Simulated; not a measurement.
# TiB: moving Ti off its site

TiB, F-43m, a = 4.202 Å (as given, not relaxed at this level: 119.9 GPa). The structure is a COD entry; whether it is the stable form wasn't checked. The program: PBE, PAW, 420 eV, Γ-centred 20×20×20 mesh on 2 atoms, Gaussian smearing 0.15 eV; no spin polarisation.

```xyz
2
Lattice="0.0000 2.1010 2.1010 2.1010 0.0000 2.1010 2.1010 2.1010 0.0000" Properties=species:S:1:pos:R:3 pbc="T T T"
Ti    3.1515    3.1515    3.1515
B     0.0000    0.0000    0.0000
```

Atom 1 (Ti) moves by x along the unit vector (0.577, -0.577, -0.577), with its periodic images; all else is held. y is the free energy of the cell over the start, F the force along the path summed over the moved atoms.

```
 x (Å) y (meV) F (eV/Å)
-0.200    300.4      2.37
-0.150    187.5      2.12
-0.100     92.0      1.67
-0.050     25.1      0.96
 0.000      0.0      0.00
 0.050     28.9     -1.20
 0.100    123.3     -2.62
 0.150    294.2     -4.26
 0.175    412.0     -5.18
 0.200        ?         ?
```

Problem. Fit y = c2 x² + c3 x³ + c4 x⁴ to the energies of the other rows, give the force constant, and predict energy and force of the missing row.

Solution. Least squares on the rows shown. y = 10774 x² + 15781 x³ − 2724.0 x⁴. The force constant is 2 c2 = 21.5 eV/Å², for the cell as given, at 119.9 GPa (for all images moving together, not for a lone atom). With two atoms in a cubic cell this is the optical mode at Γ (in a metal it hangs on mesh and smearing): ω = 521.5 √(2 c2/μ) = 815 cm⁻¹ for μ = 8.82 u. The force −dy/dx at the missing row is -6.12 eV/Å (computed -6.16). At x = 0.200 the fit asked for gives 552.8 meV. The run gave 553.6 meV, so the fit is 0.8 meV too low, a small miss on the scale of the series.

Time and hardware: 9 of the runs behind this (PBE single point; inputs of 2 atoms) took 1.8 to 5.5 s of wall time each (median 5.3 s), on one thread (processor not recorded). The program was a development build.
